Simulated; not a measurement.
CaGe2Pd2:

```
Pd Ge Ca
1.0
    -2.15458    2.15458    5.05605
     2.15458   -2.15458    5.05605
     2.15458    2.15458   -5.05605
Pd Ge Ca
2 2 1
Direct
  0.25000 0.75000 0.50000
  0.75000 0.25000 0.50000
  0.62379 0.62379 0.00000
  0.37621 0.37621 0.00000
  0.00000 0.00000 0.00000
```

The cell is a database's computed one.

* Program: an electronic-structure code
* Task: relaxation of cell and atoms
* Functional: PBE
* Potentials or basis: built-in PAW
* Cutoff: 420 eV (not typed: the program's choice for these potentials)
* k mesh: 9 × 9 × 9
* Occupations: fermi-dirac, width 0.05 eV
* Spin: no spin polarisation

At the start: volume 18.78 Å³/atom.

**Question.** Where does the relaxation end?

**Answer.** It ends after 5 steps and the volume is 19.29 Å³/atom (+2.7 %); space group I4/mmm (No. 139, to 0.05 Å).

Step by step:
| step | energy change (eV) | largest force (eV/Å) | volume (Å³) |
| --- | --- | --- | --- |
| 1 | 0.0000 | 0.0843 | 93.89 |
| 2 | -0.0187 | 0.0584 | 96.63 |
| 3 | -0.0191 | 0.0190 | 96.45 |
| 4 | -0.0191 | 0.0019 | 96.46 |
| 5 | -0.0198 | 0.0020 | 96.46 |

Final structure:
```
Pd Ge Ca
1.0
    -2.17512    2.17512    5.09698
     2.17512   -2.17512    5.09698
     2.17512    2.17512   -5.09698
Pd Ge Ca
2 2 1
Direct
  0.25000 0.75000 0.50000
  0.75000 0.25000 0.50000
  0.62445 0.62445 0.00000
  0.37555 0.37555 0.00000
  0.00000 0.00000 0.00000
```

Caveat: the plane-wave basis is chosen anew once the cell has moved, so the energies of steps on either side of that aren't comparable.

Time and hardware: the PBE cell relaxation behind this (5 atoms in its input) took 41 s (wall time) on 2 threads of Intel Xeon Platinum 8259CL (Skylake/Cascade Lake), with a peak memory of 0.65 GiB. The command was `dft run input.yaml --threads 2 --pin off --max-ram 5632MiB --backend cpu --events-out ev --progress --plain --runs-dir out`. The host was shared, so the time is rough. The program was a development build.
